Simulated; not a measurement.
# AlP with one Al vacancy: an atom moving towards a vacancy, part 2 of 2

A grid of calculations on AlP with one Al vacancy (15 atoms in the cell, cell charge −3), to see where the energy is lowest and how it rises around there.

DFT LDA, scalar-relativistic, plane waves, PAW. Earlier steps stand in the parts before.

### Step 7. Grid point (−0.125, −0.375 Å)

The COD entry's cell or inner coordinates are ideal or old and differ from later refinements, so a difference from it is no clean test against experiment.

input.yaml reads:

```yaml
crystal:
  lattice:
    - [0.0, -5.4338979818, -5.4338979818]
    - [-5.4338979818, -5.4338979818, 0.0]
    - [-5.4338979818, 0.0, -5.4338979818]
  atoms:
    - { symbol: Al, position: [0.4512016891, 0.5625, 0.0487983109] }
    - { symbol: Al, position: [0.5, 0.0, 0.5] }
    - { symbol: Al, position: [0.5, 0.5, 0.5] }
    - { symbol: Al, position: [1.0, 0.0, 0.0] }
    - { symbol: Al, position: [1.0, 0.5, 0.0] }
    - { symbol: Al, position: [1.0, 0.0, 0.5] }
    - { symbol: Al, position: [1.0, 0.5, 0.5] }
    - { symbol: P, position: [0.125, 0.125, 0.125] }
    - { symbol: P, position: [0.125, 0.625, 0.125] }
    - { symbol: P, position: [0.125, 0.125, 0.625] }
    - { symbol: P, position: [0.125, 0.625, 0.625] }
    - { symbol: P, position: [0.625, 0.125, 0.125] }
    - { symbol: P, position: [0.625, 0.625, 0.125] }
    - { symbol: P, position: [0.625, 0.125, 0.625] }
    - { symbol: P, position: [0.625, 0.625, 0.625] }
total_charge: -3
basis:
  ecutwfc: 420
kpoints:
  mp_grid: { grid: [4, 4, 4] }
hamiltonian:
  xc: lda
  pseudopotentials: { kind: paw, paw: { folder: soft_1 } }
scf:
  occupations: { method: gaussian, width: 0.05 }
output:
  forces: true
  stress: true
  eigenvalues: true
  write_density: true
  write_potential: true
  elf: true
  volumetric_format: npy
```

Run with:

```sh
> dft run input.yaml --threads 4 --pin off --max-ram 8192MiB --backend cpu --events-out ev --progress --plain --runs-dir out
```

The log of the run:

```text
Warning: <dir> the record states the generating functional pbe (its physics header spells it `PBE`), which answers neither for hamiltonian.xc's functional nor for the lda family's — results may be inconsistent (PPs are generated against a specific XC)
Warning: <dir> the record states the generating functional pbe (its physics header spells it `PBE`), which answers neither for hamiltonian.xc's functional nor for the lda family's — results may be inconsistent (PPs are generated against a specific XC)
Warning: RAYON_NUM_THREADS=4 ignored (pool sized by the plan → 4); use --threads N
Engine: dft, x86_64-unknown-linux-gnu
Pseudopotentials: kind: paw
Pseudopotential: Al, paw, valence charge 3, recommended cutoff 420 eV (normal), <dir>
Pseudopotential: P, paw, valence charge 5, recommended cutoff 420 eV (normal), <dir>
Functional definition: SPW92
  exchange = slater_x
  correlation = pw_c
Crystal: 15 atoms, lattice volume = 320.896 Å³
Basis set: ecut = 420 eV, 6231 PW (Γ)
Bands: 47, of which v1, the nominal top of the filled ones, is band 32 counted from 1 (31 counted from 0)
Symmetry: 1 space group operations
Space group: P1 (ITA 1), of the structure as read, at distance tolerance 6.8e-5 Å
k-points: 36 of 64 (time reversal used)
Non-local potential: Al, projectors of the file, l = 0: 2, l = 1: 2, l = 2: 1
Non-local potential: P, projectors of the file, l = 0: 2, l = 1: 2, l = 2: 1
PAW form: soft (Blöchl's): semilocal exchange-correlation on the pseudo side does not see the compensation charge
PAW frozen core: Al, regenerated for the run's functional, and the local potential with it (the file was generated under x = pbe(κ = 0.804, μ = 0.2195149727645171), c = pbe(β = 0.06672455060314922))
PAW frozen core: P, regenerated for the run's functional, and the local potential with it (the file was generated under x = pbe(κ = 0.804, μ = 0.2195149727645171), c = pbe(β = 0.06672455060314922))
PAW one-centre angular grid: Al, 110 points (default); XC on 64 Gauss nodes
PAW one-centre angular grid: P, 110 points (default); XC on 64 Gauss nodes
Initial density: superposition of atomic densities (chi_scale 0.1, normalization cell, long waves kept (reshape's long-wave potential 0.02 eV rms))
Initial wavefunctions: pseudopotential atomic-orbital guess
Functional: x = slater, c = lda
SCF iter   1: F=—  HF=-9387.903154 eV  |F-HF|=—  |Δ(HF+E_count)|=         —  Δρ=3.87e-2  dr2=7.22e0  ethr=3.10e-3  ⟨swp⟩=11.9  Hψ=11531  notcnv=0  defer=20
preconditioner: auto → Resta (q_TF=auto, 2.085 Å⁻¹)  ε∞=4.9  [insulator: Δε(μ)=0.429 eV  Ē_g=8.424 eV  σ=0.050 eV  W_gap=1.00  n_scr=58 (ndim 8)  ℏωp=16.6 eV  f_vac=0.000  D(μ)=0.00/eV (n_scr^D=0)  ε∞_Penn≈4.9]
SCF iter   2: F=—  HF=-9385.873500 eV  |F-HF|=—  |Δ(HF+E_count)|=    2.03e0  Δρ=2.06e-2  dr2=1.74e0  ethr=3.10e-3  ⟨swp⟩=3.1  Hψ=3129  notcnv=0  defer=296
SCF iter   3: F=—  HF=-9385.303510 eV  |F-HF|=—  |Δ(HF+E_count)|=   5.70e-1  Δρ=3.25e-3  dr2=4.21e-2  ethr=2.72e-3  ⟨swp⟩=2.5  Hψ=2454  notcnv=0  defer=296
SCF iter   4: F=—  HF=-9385.299463 eV  |F-HF|=—  |Δ(HF+E_count)|=   4.05e-3  Δρ=1.17e-3  dr2=1.53e-2  ethr=6.58e-5  ⟨swp⟩=3.0  Hψ=3238  notcnv=0  defer=282
SCF iter   5: F=—  HF=-9385.297447 eV  |F-HF|=—  |Δ(HF+E_count)|=   2.02e-3  Δρ=5.46e-4  dr2=2.08e-3  ethr=2.39e-5  ⟨swp⟩=2.0  Hψ=2175  notcnv=0  defer=282
SCF iter   6: F=—  HF=-9385.297235 eV  |F-HF|=—  |Δ(HF+E_count)|=   2.12e-4  Δρ=1.30e-4  dr2=9.07e-5  ethr=3.26e-6  ⟨swp⟩=2.0  Hψ=2029  notcnv=0  defer=282
SCF iter   7: F=—  HF=-9385.297201 eV  |F-HF|=—  |Δ(HF+E_count)|=   3.37e-5  Δρ=3.42e-5  dr2=8.64e-6  ethr=1.42e-7  ⟨swp⟩=2.8  Hψ=2689  notcnv=0  defer=282
SCF iter   8: F=—  HF=-9385.297201 eV  |F-HF|=—  |Δ(HF+E_count)|=   5.86e-7  Δρ=9.60e-6  dr2=6.52e-7  ethr=1.35e-8  ⟨swp⟩=2.1  Hψ=2217  notcnv=0  defer=282
SCF iter   9: F=-9385.297201 eV  HF=-9385.297201 eV  |F-HF|=1.45e-8  |Δ(HF+E_count)|=   9.03e-8  Δρ=2.47e-6  dr2=3.36e-8  ethr=1.56e-10  ⟨swp⟩=26.2  Hψ=18302  notcnv=0
SCF 1 converged in 9 iterations: F = -9385.297201 eV  dr2 = 3.36e-8
SCF converged after 9 iterations
Free energy (F): -9385.297201 eV
Harris-Foulkes:  -9385.297201 eV  (|F-HF|=1.45e-8)
Internal energy: -9385.293325 eV  (E = F + TS)
E sigma→0 (E₀):  -9385.295263 eV
Entropy (-TS):   -0.003876 eV (-0.258 meV/atom)
Fermi energy:    5.843737 eV
--- Per-component energies (eV) ---
  E_band       = 6.356281
  E_kinetic    = 747.464243
  E_local      = -690.402894  (includes V_loc(G=0)·N_el)
  E_nonlocal   = 355.324394
  E_hartree    = 210.670793
  E_xc         = -866.407151
  E_vxc        = -730.976994  (∫ρ·V_xc dr)
  E_paw        = -7354.694957  (= ΣΔE_a)
  E_vpaw       = -96.394410  (= ΣTr[D̂ρ^β])
  E_aug_tail   = -0.000027  (compensation charges beyond the density's cutoff)
  E_ewald      = -1788.576554
  E_core_change = 1.328829  (= ΣΔE_core)
  E_smearing   = -0.003876  (= −TS)
  E_closure    = -0.000000  (closes the sum)
  E_deformation_potential = -34.496306  (in the stress; not in F)
  Σ components = -9385.297201   (vs F -9385.297201, Δ=0.00e0)
--- Forces (eV/Å), atoms counted from 1 ---
  atom   1  Al     4.93510071     0.73689429     0.05471175
  atom   2  Al     0.54849769    -1.46825302     0.01591767
  atom   3  Al     1.13095460    -0.04008746    -0.41183077
  atom   4  Al    -1.77900723     0.18302635     0.36865957
  atom   5  Al     0.45296196     1.38266097    -0.06864300
  atom   6  Al    -0.16647987    -0.00782159     1.50436342
  atom   7  Al    -0.26181737     0.36088832     0.14129071
  atom   8  P      0.34791703    -0.53729123    -0.40583899
  atom   9  P     -1.11269931     1.58691577     1.55046301
  atom  10  P      0.08982591     0.00498164    -0.07034757
  atom  11  P     -0.04827922    -0.07038428    -0.03980406
  atom  12  P     -0.41491944     0.04220415     0.61704802
  atom  13  P     -2.41215472    -2.99217015    -2.40690684
  atom  14  P     -0.46043962     0.33148779    -0.41462349
  atom  15  P     -0.84946226     0.48696166    -0.43446789
  max |Σ_I F_I| component: 1.32e-5 eV/Å
--- Stress (GPa, compression-positive) ---
       -5.100959       0.256186       0.814779
        0.256186      -2.526759       2.892441
        0.814778       2.892441      -2.271367
  P = ⅓ Tr σ = -3.2997 GPa (-32.997 kbar)
--- Band table (eV; the first three rows and the last of 36) ---
  k-point 0: bands = ["-7.5447", "-6.2551", "-5.9482", "-5.5409", "-5.1260", "-4.5389", "-4.1976", "-3.7304", "-1.9950", "-1.8663", "-1.3597", "-1.3322", "-1.1512", "-0.7790", "1.7371", "1.8097", "1.9722", "2.0416", "2.1501", "2.2422", "2.4035", "3.0294", "3.5588", "3.6306", "3.6777", "3.7998", "3.8795", "3.9773", "4.5154", "5.2945", "5.5642", "5.6986", "5.8120", "5.9106", "6.0642", "6.0911", "6.2842", "6.6321", "6.9639", "7.0506", "7.1572", "7.5026", "8.2971", "8.4746", "8.5974", "8.7986", "8.8537"]
  k-point 1: bands = ["-7.3928", "-6.4784", "-5.9365", "-5.5194", "-5.2485", "-4.6329", "-4.2518", "-3.8333", "-1.7011", "-1.6204", "-1.1387", "-0.9493", "-0.8343", "-0.4519", "1.3650", "1.4130", "1.7285", "1.9724", "2.1546", "2.2322", "2.4159", "2.6805", "2.8066", "2.9209", "3.3092", "3.3585", "3.8107", "3.8954", "4.0529", "4.9950", "5.5579", "5.8200", "5.9173", "5.9996", "6.2757", "6.8848", "7.0636", "7.3411", "7.4029", "7.5341", "7.6809", "7.8713", "8.6857", "8.7788", "8.8002", "8.9247", "9.1259"]
  k-point 2: bands = ["-7.0283", "-6.9227", "-5.9225", "-5.4742", "-5.3628", "-4.7236", "-4.2984", "-3.9252", "-1.3709", "-1.2878", "-0.8579", "-0.7240", "-0.4852", "0.4859", "0.7032", "1.0353", "1.2194", "1.7667", "1.9052", "2.2534", "2.2941", "2.3489", "2.5072", "2.6605", "2.8231", "3.0856", "3.7215", "3.8714", "3.9325", "4.1878", "5.4759", "5.7649", "6.4303", "6.5411", "6.5933", "6.6825", "7.0250", "7.4249", "7.5254", "8.8611", "9.0659", "9.0790", "9.1487", "9.4237", "9.4305", "9.4928", "9.5846"]
  k-point 35: bands = ["-7.1460", "-6.6721", "-6.1015", "-5.4901", "-5.3456", "-4.7319", "-4.4044", "-3.7968", "-1.3887", "-0.9557", "-0.7691", "-0.6835", "-0.2617", "0.3221", "0.5754", "0.7376", "0.9952", "1.2915", "1.7446", "2.0528", "2.2800", "2.6725", "2.6750", "2.7460", "2.9452", "3.1583", "3.2318", "4.0118", "4.4251", "4.6795", "5.3258", "5.5662", "6.3073", "6.6144", "6.8737", "6.9886", "7.2575", "7.3109", "7.6687", "8.7981", "8.8498", "9.0857", "9.1641", "9.2711", "9.3863", "9.5594", "9.7806"]
```

Run time: 11 s. Hardware: 4 threads of Intel Xeon Platinum 8488C (Sapphire Rapids), shared host; peak memory 0.94 GiB.

Density in a lattice plane of the grid's cell (edges 7.68 and 7.68 Å, at 0.125 of the third edge), which holds P.

Ten even steps from '0' (0.03 e/Å³) to '9' (0.73 e/Å³):
```
122333221000000123332221
221111100000000000111122
332100000000110000000112
555310000012332100000013
799731000013688631000013
798984200014798884200014
783268521113783268521113
697249842123697239842113
479879963222479879964222
245777754212345777754321
122333332211223333333221
221111111122222111111122
332100000113332110000123
565310000013565310000013
799741000013799742000014
898984100013798884210014
783268410013783268521124
697249731001497239852223
479989841000148989964223
245777631000013677754322
```
Columns run along the first of these edges and rows up along the second, over one cell in 24 and 20 even steps from the bottom left corner. Atoms in the plane (fractional): P at (0.12, 0.12), P at (0.12, 0.62), P at (0.62, 0.12), P at (0.62, 0.62).

ELF in the same plane.

Values, 12 rows by 12 columns:
```
0.27 0.43 0.52 0.59 0.30 0.07 0.08 0.15 0.52 0.57 0.49 0.33
0.83 0.69 0.22 0.08 0.07 0.30 0.73 0.58 0.15 0.07 0.10 0.42
0.84 0.88 0.70 0.18 0.07 0.59 0.89 0.91 0.80 0.27 0.06 0.45
0.76 0.04 0.42 0.71 0.19 0.52 0.79 0.07 0.51 0.74 0.24 0.46
0.87 0.59 0.09 0.88 0.70 0.42 0.84 0.51 0.04 0.84 0.70 0.40
0.62 0.87 0.75 0.84 0.83 0.27 0.64 0.85 0.76 0.83 0.83 0.31
0.31 0.40 0.46 0.45 0.42 0.33 0.35 0.48 0.53 0.54 0.51 0.40
0.84 0.71 0.23 0.06 0.09 0.47 0.82 0.73 0.26 0.08 0.12 0.50
0.83 0.84 0.74 0.26 0.07 0.56 0.82 0.84 0.71 0.25 0.08 0.54
0.78 0.07 0.49 0.80 0.13 0.51 0.83 0.09 0.41 0.72 0.29 0.53
0.85 0.54 0.12 0.91 0.60 0.15 0.87 0.66 0.04 0.85 0.73 0.49
0.67 0.84 0.80 0.89 0.75 0.07 0.34 0.88 0.85 0.83 0.84 0.35
```
Columns run along the first of these edges and rows up along the second, over one cell in 12 and 12 even steps from the bottom left corner. Atoms in the plane (fractional): P at (0.12, 0.12), P at (0.12, 0.62), P at (0.62, 0.12), P at (0.62, 0.62).

Both are smooth fields of the valence electrons: close to the nuclei they are not physical.

Maxima of ELF outside the ion cores: 0.95 on the P–Al line, 1.2 Å from P; 0.94 on the Al–P line, 1.1 Å from Al; 0.93 beside P, off the lines to its neighbours, 1.0 Å from P.

### Step 8. The run at (−0.125, −0.125 Å)

input.yaml: that of step 7 with these lines changed.

```diff
@@ -6,3 +6,3 @@
   atoms:
-    - { symbol: Al, position: [0.4512016891, 0.5625, 0.0487983109] }
+    - { symbol: Al, position: [0.4837338964, 0.5625, 0.0162661036] }
     - { symbol: Al, position: [0.5, 0.0, 0.5] }
@@ -35,5 +35 @@
   eigenvalues: true
-  write_density: true
-  write_potential: true
-  elf: true
-  volumetric_format: npy
```

Run with:

```sh
> dft run input.yaml --threads 4 --pin off --max-ram 8192MiB --backend cpu --events-out ev --progress --plain --runs-dir out
```

The log of the run, shortened:

```text
[...]
SCF converged after 9 iterations
Free energy (F): -9385.758845 eV
[...]
E sigma→0 (E₀):  -9385.757192 eV
Entropy (-TS):   -0.003307 eV (-0.220 meV/atom)
Fermi energy:    5.878935 eV
[...]
--- Forces (eV/Å), atoms counted from 1 ---
  atom   1  Al     4.31674451     3.10617152     2.05760934
  atom   2  Al     0.42835633    -1.60425491     0.13222721
  atom   3  Al     1.21308247     0.15305595    -0.32758869
  atom   4  Al    -1.70818842     0.30253285     0.25114408
  atom   5  Al     0.32658172     1.29703502    -0.21135530
  atom   6  Al    -0.11710139    -0.06120280     1.52753944
  atom   7  Al    -0.05233854     0.15541654     0.12428140
  atom   8  P      0.34643848    -0.52591087    -0.39639337
[...]
--- Stress (GPa, compression-positive) ---
       -4.566692       0.928942       1.665103
        0.928942      -3.690173       2.281923
        1.665103       2.281923      -2.762959
  P = ⅓ Tr σ = -3.6733 GPa (-36.733 kbar)
--- Band table (eV; the first three rows and the last of 36) ---
[...]
```

Run time: 8 s. Hardware: 4 threads of Intel Xeon Platinum 8488C (Sapphire Rapids), shared host; peak memory 0.92 GiB.

### Step 9. The run at (0.500, −0.500 Å)

input.yaml: that of step 8 with these lines changed.

```diff
@@ -6,3 +6,3 @@
   atoms:
-    - { symbol: Al, position: [0.4837338964, 0.5625, 0.0162661036] }
+    - { symbol: Al, position: [0.4349355855, 0.25, 0.0650644145] }
     - { symbol: Al, position: [0.5, 0.0, 0.5] }
@@ -35 +35,5 @@
   eigenvalues: true
+  write_density: true
+  write_potential: true
+  elf: true
+  volumetric_format: npy
```

Run with:

```sh
> dft run input.yaml --threads 4 --pin off --max-ram 8192MiB --backend cpu --events-out ev --progress --plain --runs-dir out
```

The log of the run, shortened:

```text
Warning: <dir> the record states the generating functional pbe (its physics header spells it `PBE`), which answers neither for hamiltonian.xc's functional nor for the lda family's — results may be inconsistent (PPs are generated against a specific XC)
[...]
Warning: RAYON_NUM_THREADS=4 ignored (pool sized by the plan → 4); use --threads N
[...]
[... 4 set-up lines as earlier in the session ...]
[...]
Crystal: 15 atoms, lattice volume = 320.896 Å³
Basis set: ecut = 420 eV, 6231 PW (Γ)
Bands: 47, of which v1, the nominal top of the filled ones, is band 32 counted from 1 (31 counted from 0)
[... 2 set-up lines as earlier in the session ...]
k-points: 24 of 64 (time reversal used)
[...]
SCF iter   1: F=—  HF=-9376.675008 eV  |F-HF|=—  |Δ(HF+E_count)|=         —  Δρ=4.70e-2  dr2=1.05e1  ethr=3.10e-3  ⟨swp⟩=11.0  Hψ=7975  notcnv=0  defer=33
[...]
SCF iter  10: F=-9372.952300 eV  HF=-9372.952300 eV  |F-HF|=2.63e-8  |Δ(HF+E_count)|=   1.39e-7  Δρ=2.17e-6  dr2=4.44e-8  ethr=1.56e-10  ⟨swp⟩=26.3  Hψ=14128  notcnv=0
[...]
SCF converged after 10 iterations
Free energy (F): -9372.952300 eV
[...]
E sigma→0 (E₀):  -9372.949165 eV
Entropy (-TS):   -0.006269 eV (-0.418 meV/atom)
Fermi energy:    5.727889 eV
[...]
--- Forces (eV/Å), atoms counted from 1 ---
  atom   1  Al   -11.59809287    11.59809287    45.22530457
  atom   2  Al     0.14586031    -0.14586031    -1.11072521
  atom   3  Al     1.12251901    -1.12251901     0.10260072
  atom   4  Al    -0.05188081     0.05188081    -0.80721223
  atom   5  Al    -1.23959724     1.23959724     0.62289163
  atom   6  Al    -0.02641275     0.35498191     1.01313830
  atom   7  Al    -0.35498191     0.02641275     1.01313830
  atom   8  P     -0.01897005    -0.87120413    -0.74045295
[...]
--- Stress (GPa, compression-positive) ---
       -4.158051      -2.961480      -7.539798
       -2.961480      -4.158051       7.539798
       -7.539797       7.539797      25.250064
  P = ⅓ Tr σ = 5.6447 GPa (56.447 kbar)
--- Band table (eV; the first three rows and the last of 24) ---
[...]
```

Run time: 7.3 s. Hardware: 4 threads of Intel Xeon Platinum 8488C (Sapphire Rapids), shared host; peak memory 0.8 GiB.

### Step 10. All points together

21 points were computed, 71 more follow by symmetry, and 7 have no value (skipped by design, atoms too close, or no result). Energies in eV, from the lowest computed point:

| shift of Al1 across the path, along [1 0 -1] (Å) ↓, path of Al1 from its site (0) to the vacancy (1), 3.842 Å → | −0.125 | 0.000 | 0.125 | 0.250 | 0.375 | 0.500 | 0.625 | 0.750 | 0.875 | 1.000 | 1.125 |
| --- | --- | --- | --- | --- | --- | --- | --- | --- | --- | --- | --- |
| 0.500 | 2.2 | 1.6 | 2.2 | 5.0 | 10.7 | 14.0 | 10.7 | 5.0 | 2.2 | 1.6 | 2.2 |
| 0.375 | 1.7 | 0.9 | 1.7 | 5.3 | 12.0 | – | 12.0 | 5.3 | 1.7 | 0.9 | 1.7 |
| 0.250 | 1.4 | 0.4 | 1.4 | 5.6 | 13.1 | – | 13.1 | 5.6 | 1.4 | 0.4 | 1.4 |
| 0.125 | 1.2 | 0.1 | 1.2 | 5.8 | 13.9 | – | 13.9 | 5.8 | 1.2 | 0.1 | 1.2 |
| 0.000 | 1.2 | 0.0 | 1.2 | 5.8 | 14.1 | – | 14.1 | 5.8 | 1.2 | 0.0 | 1.2 |
| −0.125 | 1.2 | 0.1 | 1.2 | 5.8 | 13.9 | – | 13.9 | 5.8 | 1.2 | 0.1 | 1.2 |
| −0.250 | 1.4 | 0.4 | 1.4 | 5.6 | 13.1 | – | 13.1 | 5.6 | 1.4 | 0.4 | 1.4 |
| −0.375 | 1.7 | 0.9 | 1.7 | 5.3 | 12.0 | – | 12.0 | 5.3 | 1.7 | 0.9 | 1.7 |
| −0.500 | 2.2 | 1.6 | 2.2 | 5.0 | 10.7 | 14.0 | 10.7 | 5.0 | 2.2 | 1.6 | 2.2 |

Geometry at the lowest point:

```xyz
15
Lattice="0.000 -5.434 -5.434 -5.434 -5.434 0.000 -5.434 0.000 -5.434" Properties=species:S:1:pos:R:3 pbc="T T T"
Al   -2.717   -5.434   -2.717
Al   -2.717   -2.717   -5.434
Al   -5.434   -5.434   -5.434
Al    0.000   -5.434   -5.434
Al   -2.717   -8.151   -5.434
Al   -2.717   -5.434   -8.151
Al   -5.434   -8.151   -8.151
P    -1.359   -1.359   -1.359
P    -4.075   -4.075   -1.359
P    -4.075   -1.359   -4.075
P    -6.792   -4.075   -4.075
P    -1.359   -4.075   -4.075
P    -4.075   -6.792   -4.075
P    -4.075   -4.075   -6.792
P    -6.792   -6.792   -6.792
```

The band gap on the k-mesh (eV) at each point:

```
shift of Al1 across the path, along [1 0 -1] (Å) ↓, path of Al1 from its site (0) to the vacancy (1), 3.842 Å →  −0.125  0.000  0.125  0.250  0.375  0.500  0.625  0.750  0.875  1.000  1.125
                                                                                                          0.500   0.000  0.048  0.000  0.000  0.000  0.000  0.000  0.000  0.000  0.048  0.000
                                                                                                          0.375   0.000  0.075  0.000  0.000  0.000      –  0.000  0.000  0.000  0.075  0.000
                                                                                                          0.250   0.000  0.098  0.000  0.000  0.000      –  0.000  0.000  0.000  0.098  0.000
                                                                                                          0.125   0.000  0.127  0.000  0.000  0.000      –  0.000  0.000  0.000  0.127  0.000
                                                                                                          0.000   0.000  0.157  0.000  0.000  0.000      –  0.000  0.000  0.000  0.157  0.000
                                                                                                         −0.125   0.000  0.127  0.000  0.000  0.000      –  0.000  0.000  0.000  0.127  0.000
                                                                                                         −0.250   0.000  0.098  0.000  0.000  0.000      –  0.000  0.000  0.000  0.098  0.000
                                                                                                         −0.375   0.000  0.075  0.000  0.000  0.000      –  0.000  0.000  0.000  0.075  0.000
                                                                                                         −0.500   0.000  0.048  0.000  0.000  0.000  0.000  0.000  0.000  0.000  0.048  0.000
```

### Step 11. Outcome

The summary covers parts 1 to 2.

| quantity | value |
| --- | --- |
| lowest point | (0.000, 0.000 Å) [nearest 4 P at 2.35 Å] |
| highest computed point (blank points may lie higher) | (0.375, 0.000 Å), 14.1 eV above the lowest |
| band gap on the k-mesh (eV) | 0.000 at (−0.125, −0.500 Å) to 0.157 at (0.000, 0.000 Å); 0.157 at the lowest point |
| time for all points | 3.1 min on 4 threads, shared host |

**Reading.** The lowest computed point is at (0.000, 0.000 Å) [nearest 4 P at 2.35 Å]; the map holds 2 wells of about this depth. The grid shows no other well, apart from its symmetry copies. The highest computed point, (0.375, 0.000 Å) [nearest 1 P at 1.44 Å], lies 14.1 eV above the lowest. Round the minimum the two coordinates are nearly uncoupled. The host is rigid, so neighbours can't give way, and a relaxed barrier would differ. The gap closes in part of the range. The cell is charged on a uniform background, without a charge correction. The cell is charged and small, and no correction for images or background is made. Where forces pass 15 eV/Å atoms stand far too close, the PAW spheres overlap strongly and those numbers are rough.

The gaps are Kohn-Sham values of a semilocal functional, not quasiparticle or optical gaps. Such gaps usually fall short of the measured ones.
